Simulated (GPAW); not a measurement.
# NbB2 (P6/mmm) in GPAW: notebook

The runs below take NbB2 through relaxation of cell and atoms, with PBEsol, PBEsol+D3, PBEsol+D3(BJ), PBEsol+D3(BJ)+ATM, PBEsol+D4.

Program: GPAW 26.7.0. These are calculated values, not measurements. Logs are shortened: lines on timing, memory, paths and dates and some standing lists are left out, and cuts for length are marked. The log counts tension as positive stress, the text compression.

**1. Starting point**

It takes space group P6/mmm (No. 191, hexagonal). Conventional cell: a = 3.086 Å, b = 3.086 Å, c = 3.306 Å, α = 90.00°, β = 90.00°, γ = 120.00°. Nb (site symmetry 6/mmm) has 12 B at 2.43 Å as nearest neighbours. B (site symmetry -6m2) is surrounded by 3 B at 1.78 Å.

**2. Relaxation of cell and atoms, PBEsol**

File run.py:

```python
from ase import Atoms
from ase.filters import FrechetCellFilter
from ase.io import write
from ase.optimize import BFGS
from gpaw import GPAW, PW, setup_paths

setup_paths.insert(0, '.')

atoms = Atoms(['Nb', 'B', 'B'],
              cell=[[3.086, 0.0, 0.0],
                    [-1.543, 2.6725543961, 0.0],
                    [0.0, 0.0, 3.306]],
              scaled_positions=[[0.0, 0.0, 0.0],
                                [0.6666666667, 0.3333333333, 0.5],
                                [0.3333333333, 0.6666666667, 0.5]],
              pbc=True)

calc = GPAW(mode=PW(800),
            xc='PBEsol',
            kpts={'size': (7, 7, 6), 'gamma': True},
            occupations={'name': 'fermi-dirac', 'width': 0.05},
            nbands=21,
            convergence={'density': 1e-05, 'forces': 0.0001},
            maxiter=150,
            txt='gpaw.txt')
atoms.calc = calc
opt = BFGS(FrechetCellFilter(atoms), trajectory='relax.traj', logfile='-')
done = opt.run(fmax=0.02, steps=60)
calc.write('gs.gpw')
write('result.traj', atoms)
print('Converged:', done)
print('Cell:', atoms.cell.cellpar().round(4))
print('Volume:', round(atoms.get_volume(), 4))
print(atoms.get_scaled_positions().round(5))
```

Potentials or basis: PAW data sets generated in the run's folder for this functional, pw.

On the command line:

```
$ gpaw-setup -f PBEsol B Nb
$ OMP_NUM_THREADS=1 python run.py
```

gpaw.txt:

```text
__  _  _
 | _ |_)|_||  |
 |__||  | ||/\| - 26.7.0

Input parameters:
  mode=PW(ecut=800.0),
  convergence={'density': 1e-05, 'forces': 0.0001},
  kpts=MonkhorstPack(size=(7, 7, 6), gamma=True),
  maxiter=150,
  nbands=21,
  occupations=Occupations(name='fermi-dirac', width=0.05),
  xc=XC(name='PBEsol')

Diagonalizing LCAO Hamiltonian
Converting LCAO to pw mode

         B  B

       Nb

Atoms  # Å, Bohr magnetons
|   | symbol |         x |        y |        z |    initial magnetic moments |
|---|--------|-----------|----------|----------|-----------------------------|
| 0 |     Nb |  0.000000 | 0.000000 | 0.000000 | ( 0.0000,  0.0000,  0.0000) |
| 1 |      B |  1.543000 | 0.890851 | 1.653000 | ( 0.0000,  0.0000,  0.0000) |
| 2 |      B | -0.000000 | 1.781703 | 1.653000 | ( 0.0000,  0.0000,  0.0000) |

Unit cell  # Å
| periodic |         x |        y |        z |  lengths |     angles |
|----------|-----------|----------|----------|----------|------------|
|      yes |  3.086000 | 0.000000 | 0.000000 | 3.086000 |  90.000000 |
|      yes | -1.543000 | 2.672554 | 0.000000 | 3.086000 |  90.000000 |
|      yes |  0.000000 | 0.000000 | 3.306000 | 3.306000 | 120.000000 |

Number of symmetries: 24
Symmetry operations  # r_c * U_cc + t_c -> r_c
|    | kind |            matrix            |
|----|------|------------------------------|
|  0 |  σ   |  1, 1, 0,  0,-1, 0,  0, 0, 1 |
|  1 |  C2  |  1, 1, 0,  0,-1, 0,  0, 0,-1 |
|  2 |  C6  |  1, 1, 0, -1, 0, 0,  0, 0, 1 |
|  3 |  S6  |  1, 1, 0, -1, 0, 0,  0, 0,-1 |
|  4 |  E   |  1, 0, 0,  0, 1, 0,  0, 0, 1 |
|  5 |  σ   |  1, 0, 0,  0, 1, 0,  0, 0,-1 |
|  6 |  σ   |  1, 0, 0, -1,-1, 0,  0, 0, 1 |
|  7 |  C2  |  1, 0, 0, -1,-1, 0,  0, 0,-1 |
|  8 |  σ   |  0, 1, 0,  1, 0, 0,  0, 0, 1 |
|  9 |  C2  |  0, 1, 0,  1, 0, 0,  0, 0,-1 |
| 10 |  C3  |  0, 1, 0, -1,-1, 0,  0, 0, 1 |
| 11 |  S3  |  0, 1, 0, -1,-1, 0,  0, 0,-1 |
| 12 |  C6  |  0,-1, 0,  1, 1, 0,  0, 0, 1 |
| 13 |  S6  |  0,-1, 0,  1, 1, 0,  0, 0,-1 |
| 14 |  σ   |  0,-1, 0, -1, 0, 0,  0, 0, 1 |
| 15 |  C2  |  0,-1, 0, -1, 0, 0,  0, 0,-1 |
| 16 |  σ   | -1, 0, 0,  1, 1, 0,  0, 0, 1 |
| 17 |  C2  | -1, 0, 0,  1, 1, 0,  0, 0,-1 |
| 18 |  C2  | -1, 0, 0,  0,-1, 0,  0, 0, 1 |
| 19 |  i   | -1, 0, 0,  0,-1, 0,  0, 0,-1 |
| 20 |  C3  | -1,-1, 0,  1, 0, 0,  0, 0, 1 |
| 21 |  S3  | -1,-1, 0,  1, 0, 0,  0, 0,-1 |
| 22 |  σ   | -1,-1, 0,  0, 1, 0,  0, 0, 1 |
| 23 |  C2  | -1,-1, 0,  0, 1, 0,  0, 0,-1 |

BZ-sampling:
  Number of BZ points: 294
  Number of IBZ points: 32

  Monkhorst-Pack size: [7, 7, 6]
  Monkhorst-Pack shift: [0.0, 0.0, 0.08333333333333333]
[... 157 lines left out ...]
dipole moment: (-5.647363, -9.781519, -12.099923)  # |e|*Ang

Fermi level: 14.188
Eigenvalues  # (at kpt = [0.000, 0.000, 0.000])
| band index |      eig [eV] | occ [0-2] |
|------------|---------------|-----------|
|          0 |       -41.631 |     2.000 |
|          1 |       -17.875 |     2.000 |
|          2 |       -17.425 |     2.000 |
|          3 |       -17.425 |     2.000 |
|          4 |        -0.332 |     2.000 |
|          5 |         9.665 |     2.000 |
[... 9 lines left out ...]
|         15 |        18.490 |     0.000 |
|         16 |        21.716 |     0.000 |
|        ... |               |           |
|         20 |        34.151 |     0.000 |

No gap
No difference between direct/indirect transitions

Stress tensor  # eV/Ang^3
|        x |        y |        z |
|----------|----------|----------|
| 0.002039 | 0.000000 | 0.000000 |
| 0.000000 | 0.002039 | 0.000000 |
| 0.000000 | 0.000000 | 0.005438 |

Forces  # eV/Ang
|        x |        y |       z |
|----------|----------|---------|
|  0.00000 |  0.00000 | 0.00000 |  # Nb   0
| -0.00000 |  0.00000 | 0.00000 |  # B    1
|  0.00000 | -0.00000 | 0.00000 |  # B    2

Interpolating wave functions to new cell

         B  B

       Nb

Atoms  # Å, Bohr magnetons
|   | symbol |         x |        y |        z |    initial magnetic moments |
|---|--------|-----------|----------|----------|-----------------------------|
| 0 |     Nb |  0.000000 | 0.000000 | 0.000000 | ( 0.0000,  0.0000,  0.0000) |
| 1 |      B |  1.542864 | 0.890773 | 1.652611 | ( 0.0000,  0.0000,  0.0000) |
| 2 |      B | -0.000000 | 1.781546 | 1.652611 | ( 0.0000,  0.0000,  0.0000) |

Unit cell  # Å
| periodic |         x |        y |        z |  lengths |     angles |
|----------|-----------|----------|----------|----------|------------|
|      yes |  3.085728 | 0.000000 | 0.000000 | 3.085728 |  90.000000 |
|      yes | -1.542864 | 2.672319 | 0.000000 | 3.085728 |  90.000000 |
|      yes |  0.000000 | 0.000000 | 3.305222 | 3.305222 | 120.000000 |

Number of symmetries: 24
Symmetry operations  # r_c * U_cc + t_c -> r_c
|    | kind |            matrix            |
|----|------|------------------------------|
|  0 |  σ   |  1, 1, 0,  0,-1, 0,  0, 0, 1 |
|  1 |  C2  |  1, 1, 0,  0,-1, 0,  0, 0,-1 |
|  2 |  C6  |  1, 1, 0, -1, 0, 0,  0, 0, 1 |
|  3 |  S6  |  1, 1, 0, -1, 0, 0,  0, 0,-1 |
|  4 |  E   |  1, 0, 0,  0, 1, 0,  0, 0, 1 |
|  5 |  σ   |  1, 0, 0,  0, 1, 0,  0, 0,-1 |
|  6 |  σ   |  1, 0, 0, -1,-1, 0,  0, 0, 1 |
|  7 |  C2  |  1, 0, 0, -1,-1, 0,  0, 0,-1 |
|  8 |  σ   |  0, 1, 0,  1, 0, 0,  0, 0, 1 |
|  9 |  C2  |  0, 1, 0,  1, 0, 0,  0, 0,-1 |
| 10 |  C3  |  0, 1, 0, -1,-1, 0,  0, 0, 1 |
| 11 |  S3  |  0, 1, 0, -1,-1, 0,  0, 0,-1 |
| 12 |  C6  |  0,-1, 0,  1, 1, 0,  0, 0, 1 |
| 13 |  S6  |  0,-1, 0,  1, 1, 0,  0, 0,-1 |
| 14 |  σ   |  0,-1, 0, -1, 0, 0,  0, 0, 1 |
| 15 |  C2  |  0,-1, 0, -1, 0, 0,  0, 0,-1 |
| 16 |  σ   | -1, 0, 0,  1, 1, 0,  0, 0, 1 |
| 17 |  C2  | -1, 0, 0,  1, 1, 0,  0, 0,-1 |
| 18 |  C2  | -1, 0, 0,  0,-1, 0,  0, 0, 1 |
| 19 |  i   | -1, 0, 0,  0,-1, 0,  0, 0,-1 |
| 20 |  C3  | -1,-1, 0,  1, 0, 0,  0, 0, 1 |
| 21 |  S3  | -1,-1, 0,  1, 0, 0,  0, 0,-1 |
| 22 |  σ   | -1,-1, 0,  0, 1, 0,  0, 0, 1 |
| 23 |  C2  | -1,-1, 0,  0, 1, 0,  0, 0,-1 |

BZ-sampling:
  Number of BZ points: 294
  Number of IBZ points: 32

  Monkhorst-Pack size: [7, 7, 6]
  Monkhorst-Pack shift: [0.0, 0.0, 0.08333333333333333]
[... 153 lines left out ...]
dipole moment: (-5.646835, -9.780606, -12.097013)  # |e|*Ang

Fermi level: 14.195
Eigenvalues  # (at kpt = [0.000, 0.000, 0.000])
| band index |      eig [eV] | occ [0-2] |
|------------|---------------|-----------|
|          0 |       -41.624 |     2.000 |
|          1 |       -17.868 |     2.000 |
|          2 |       -17.418 |     2.000 |
|          3 |       -17.418 |     2.000 |
|          4 |        -0.328 |     2.000 |
|          5 |         9.670 |     2.000 |
[... 9 lines left out ...]
|         15 |        18.496 |     0.000 |
|         16 |        21.724 |     0.000 |
|        ... |               |           |
|         20 |        34.165 |     0.000 |

No gap
No difference between direct/indirect transitions

Stress tensor  # eV/Ang^3
|        x |        y |        z |
|----------|----------|----------|
| 0.001355 | 0.000000 | 0.000000 |
| 0.000000 | 0.001355 | 0.000000 |
| 0.000000 | 0.000000 | 0.004539 |

Forces  # eV/Ang
|        x |       y |       z |
|----------|---------|---------|
|  0.00000 | 0.00000 | 0.00000 |  # Nb   0
| -0.00000 | 0.00000 | 0.00000 |  # B    1
|  0.00000 | 0.00000 | 0.00000 |  # B    2

Interpolating wave functions to new cell

         B  B

       Nb

Atoms  # Å, Bohr magnetons
|   | symbol |         x |         y |         z |    initial magnetic moments |
|---|--------|-----------|-----------|-----------|-----------------------------|
| 0 |     Nb |  0.000000 | -0.000000 | -0.000000 | ( 0.0000,  0.0000,  0.0000) |
| 1 |      B |  1.542402 |  0.890506 |  1.650966 | ( 0.0000,  0.0000,  0.0000) |
| 2 |      B | -0.000000 |  1.781012 |  1.650966 | ( 0.0000,  0.0000,  0.0000) |

Unit cell  # Å
| periodic |         x |        y |        z |  lengths |     angles |
|----------|-----------|----------|----------|----------|------------|
|      yes |  3.084804 | 0.000000 | 0.000000 | 3.084804 |  90.000000 |
|      yes | -1.542402 | 2.671518 | 0.000000 | 3.084804 |  90.000000 |
|      yes |  0.000000 | 0.000000 | 3.301932 | 3.301932 | 120.000000 |

Number of symmetries: 24
Symmetry operations  # r_c * U_cc + t_c -> r_c
|    | kind |            matrix            |
|----|------|------------------------------|
|  0 |  σ   |  1, 1, 0,  0,-1, 0,  0, 0, 1 |
|  1 |  C2  |  1, 1, 0,  0,-1, 0,  0, 0,-1 |
|  2 |  C6  |  1, 1, 0, -1, 0, 0,  0, 0, 1 |
|  3 |  S6  |  1, 1, 0, -1, 0, 0,  0, 0,-1 |
|  4 |  E   |  1, 0, 0,  0, 1, 0,  0, 0, 1 |
|  5 |  σ   |  1, 0, 0,  0, 1, 0,  0, 0,-1 |
|  6 |  σ   |  1, 0, 0, -1,-1, 0,  0, 0, 1 |
|  7 |  C2  |  1, 0, 0, -1,-1, 0,  0, 0,-1 |
|  8 |  σ   |  0, 1, 0,  1, 0, 0,  0, 0, 1 |
|  9 |  C2  |  0, 1, 0,  1, 0, 0,  0, 0,-1 |
| 10 |  C3  |  0, 1, 0, -1,-1, 0,  0, 0, 1 |
| 11 |  S3  |  0, 1, 0, -1,-1, 0,  0, 0,-1 |
| 12 |  C6  |  0,-1, 0,  1, 1, 0,  0, 0, 1 |
| 13 |  S6  |  0,-1, 0,  1, 1, 0,  0, 0,-1 |
| 14 |  σ   |  0,-1, 0, -1, 0, 0,  0, 0, 1 |
| 15 |  C2  |  0,-1, 0, -1, 0, 0,  0, 0,-1 |
| 16 |  σ   | -1, 0, 0,  1, 1, 0,  0, 0, 1 |
| 17 |  C2  | -1, 0, 0,  1, 1, 0,  0, 0,-1 |
| 18 |  C2  | -1, 0, 0,  0,-1, 0,  0, 0, 1 |
| 19 |  i   | -1, 0, 0,  0,-1, 0,  0, 0,-1 |
| 20 |  C3  | -1,-1, 0,  1, 0, 0,  0, 0, 1 |
| 21 |  S3  | -1,-1, 0,  1, 0, 0,  0, 0,-1 |
| 22 |  σ   | -1,-1, 0,  0, 1, 0,  0, 0, 1 |
| 23 |  C2  | -1,-1, 0,  0, 1, 0,  0, 0,-1 |

BZ-sampling:
  Number of BZ points: 294
  Number of IBZ points: 32

  Monkhorst-Pack size: [7, 7, 6]
  Monkhorst-Pack shift: [0.0, 0.0, 0.08333333333333333]
[... 154 lines left out ...]
dipole moment: (-5.645026, -9.777473, -12.084720)  # |e|*Ang

Fermi level: 14.220
Eigenvalues  # (at kpt = [0.000, 0.000, 0.000])
| band index |      eig [eV] | occ [0-2] |
|------------|---------------|-----------|
|          0 |       -41.597 |     2.000 |
|          1 |       -17.840 |     2.000 |
|          2 |       -17.391 |     2.000 |
|          3 |       -17.391 |     2.000 |
|          4 |        -0.313 |     2.000 |
|          5 |         9.685 |     2.000 |
[... 9 lines left out ...]
|         15 |        18.518 |     0.000 |
|         16 |        21.755 |     0.000 |
|        ... |               |           |
|         20 |        34.222 |     0.000 |

No gap
No difference between direct/indirect transitions

Stress tensor  # eV/Ang^3
|         x |         y |        z |
|-----------|-----------|----------|
| -0.001205 | -0.000000 | 0.000000 |
|  0.000000 | -0.001205 | 0.000000 |
|  0.000000 |  0.000000 | 0.000886 |

Forces  # eV/Ang
|        x |        y |       z |
|----------|----------|---------|
|  0.00000 | -0.00000 | 0.00000 |  # Nb   0
| -0.00000 |  0.00000 | 0.00000 |  # B    1
|  0.00000 |  0.00000 | 0.00000 |  # B    2

# Writing to gs.gpw (mode='')
```

Run time: 29 s. Hardware: 1 thread of Intel Xeon 6975P-C (Granite Rapids), shared host; peak memory 0.21 GiB.

What came out:

```
Free energy                            : -27.6631 eV
Relaxed volume                         : 9.07 Å³/atom
Relaxed cell                           : a = 3.085 Å, b = 3.085 Å, c = 3.302 Å, α = 90.00°, β = 90.00°, γ = 120.00°
Space group after relaxing (to 0.05 Å) : P6/mmm (No. 191)
Energy gained by relaxing              : 0.0 meV/atom
Ionic steps                            : 3
Pressure after relaxing                : 0.1 GPa
Band gap on the k mesh                 : none (metal or under the smearing width)
```

Stress tensor (GPa, compression positive):
```
 0.19  0.00  0.00
 0.00  0.19  0.00
 0.00  0.00 -0.14
```

Final structure:
```cif
data_structure
_symmetry_space_group_name_H-M 'P 1'
_symmetry_Int_Tables_number 1
_cell_length_a 3.0848
_cell_length_b 3.0848
_cell_length_c 3.3019
_cell_angle_alpha 90.000
_cell_angle_beta 90.000
_cell_angle_gamma 120.000
_cell_volume 27.21
loop_
_atom_site_label
_atom_site_type_symbol
_atom_site_fract_x
_atom_site_fract_y
_atom_site_fract_z
_atom_site_occupancy
Nb1 Nb 0.00000 0.00000 0.00000 1
B1 B 0.66667 0.33333 0.50000 1
B2 B 0.33333 0.66667 0.50000 1
```

Caveat: the real-space grid changes only in steps as the cell moves.

(Continued in part 2 of 3.)
